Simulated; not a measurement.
# AlH3: a single-point run

The task is a single point on AlH3 that gives the gradients at the nuclei.

Program: an electronic-structure code. Level of theory: DFT, PBE, plane-wave PAW, default files, scalar-relativistic. These are calculated values, not measurements.

**1. Starting point**

The structure is orthorhombic, space group Pnnm (No. 58). The conventional cell has a = 4.303 Å, b = 5.872 Å, c = 4.598 Å, α = 90.00°, β = 90.00°, γ = 90.00°. Al (site symmetry m) has 6 H at 1.34 to 1.40 Å as nearest neighbours. Al (site symmetry 2/m) has 6 H at 1.37 to 1.39 Å as nearest neighbours. H (site symmetry 1) has 2 Al at 1.37 Å as nearest neighbours. H (site symmetry m) has 2 Al at 1.37 to 1.40 Å as nearest neighbours. Around H (site symmetry m) lie 2 Al at 1.35 to 1.39 Å. H (site symmetry 2/m) has 2 Al at 1.34 Å as nearest neighbours.

Coordinates:

```cif
data_structure
_symmetry_space_group_name_H-M 'P 1'
_symmetry_Int_Tables_number 1
_cell_length_a 4.3033
_cell_length_b 5.8723
_cell_length_c 4.5981
_cell_angle_alpha 90.000
_cell_angle_beta 90.000
_cell_angle_gamma 90.000
_cell_volume 116.20
loop_
_atom_site_label
_atom_site_type_symbol
_atom_site_fract_x
_atom_site_fract_y
_atom_site_fract_z
_atom_site_occupancy
Al1 Al 0.71222 0.91434 0.00000 1
Al2 Al 0.28778 0.08566 0.00000 1
Al3 Al 0.21222 0.58566 0.50000 1
Al4 Al 0.50000 0.00000 0.50000 1
Al5 Al 0.78778 0.41434 0.50000 1
Al6 Al 0.00000 0.50000 0.00000 1
H1 H 0.29722 0.08403 0.29835 1
H2 H 0.59819 0.13791 0.00000 1
H3 H 0.32566 0.80090 0.50000 1
H4 H 0.70278 0.91597 0.29835 1
H5 H 0.17434 0.30090 0.00000 1
H6 H 0.09819 0.36209 0.50000 1
H7 H 0.20278 0.58403 0.20165 1
H8 H 0.90181 0.63791 0.50000 1
H9 H 0.67434 0.19910 0.50000 1
H10 H 0.00000 0.00000 0.00000 1
H11 H 0.40181 0.86209 0.00000 1
H12 H 0.82566 0.69910 0.00000 1
H13 H 0.79722 0.41597 0.20165 1
H14 H 0.20278 0.58403 0.79835 1
H15 H 0.70278 0.91597 0.70165 1
H16 H 0.79722 0.41597 0.79835 1
H17 H 0.29722 0.08403 0.70165 1
H18 H 0.50000 0.50000 0.50000 1
```

**2. Input and run**

Input file input.yaml:

```yaml
crystal:
  lattice:
    - [4.30329506, 0.0, 0.0]
    - [0.0, 5.87230666, 0.0]
    - [0.0, 0.0, 4.59813905]
  atoms:
    - { symbol: Al, position: [0.71222231, 0.9143389, 0.0] }
    - { symbol: Al, position: [0.28777769, 0.0856611, 0.0] }
    - { symbol: Al, position: [0.21222231, 0.5856611, 0.5] }
    - { symbol: Al, position: [0.5, 0.0, 0.5] }
    - { symbol: Al, position: [0.78777769, 0.4143389, 0.5] }
    - { symbol: Al, position: [0.0, 0.5, 0.0] }
    - { symbol: H, position: [0.29722261, 0.0840336, 0.29835157] }
    - { symbol: H, position: [0.59819365, 0.13791224, 0.0] }
    - { symbol: H, position: [0.32566051, 0.80089954, 0.5] }
    - { symbol: H, position: [0.70277739, 0.9159664, 0.29835157] }
    - { symbol: H, position: [0.17433949, 0.30089954, 0.0] }
    - { symbol: H, position: [0.09819365, 0.36208776, 0.5] }
    - { symbol: H, position: [0.20277739, 0.5840336, 0.20164843] }
    - { symbol: H, position: [0.90180635, 0.63791224, 0.5] }
    - { symbol: H, position: [0.67433949, 0.19910046, 0.5] }
    - { symbol: H, position: [0.0, 0.0, 0.0] }
    - { symbol: H, position: [0.40180635, 0.86208776, 0.0] }
    - { symbol: H, position: [0.82566051, 0.69910046, 0.0] }
    - { symbol: H, position: [0.79722261, 0.4159664, 0.20164843] }
    - { symbol: H, position: [0.20277739, 0.5840336, 0.79835157] }
    - { symbol: H, position: [0.70277739, 0.9159664, 0.70164843] }
    - { symbol: H, position: [0.79722261, 0.4159664, 0.79835157] }
    - { symbol: H, position: [0.29722261, 0.0840336, 0.70164843] }
    - { symbol: H, position: [0.5, 0.5, 0.5] }
kpoints:
  mp_grid: { grid: [5, 4, 5] }
scf:
  occupations: { method: fermi_dirac, width: 0.02 }
  max_iter: 100
hamiltonian:
  xc: pbe
  pseudopotentials: { kind: paw }
output:
  forces: true
  stress: true
  populations: true
  efg:
    quadrupole_moments_barn: { Al: 0.1466, H: 0.00285783 }
    contact_densities: true
```

Command:

```bash
dft run input.yaml --threads 1 --pin off --max-ram 2560MiB --backend cpu --events-out ev --progress --plain --runs-dir out
```

**Question.** How will this run end, and is anything wrong with its input?

The program finished normally. It gives a pressure of 142 GPa and a largest force of 5.5 eV/Å, which is large; a structure far from rest gives such values too, whatever the setting.

The structure was scaled down until the atoms press into each other. The shortest distance in the input is 1.34 Å, between atoms 1 (Al) and 16 (H).

Remedy: use the intended lattice or bond lengths.

Of two timed runs behind this (inputs of 24 atoms), the shorter needed 13 s of wall time and the longer 21 s, on one thread of AMD EPYC 7R13 (Zen 3). The hosts were shared, and the program was a development build.
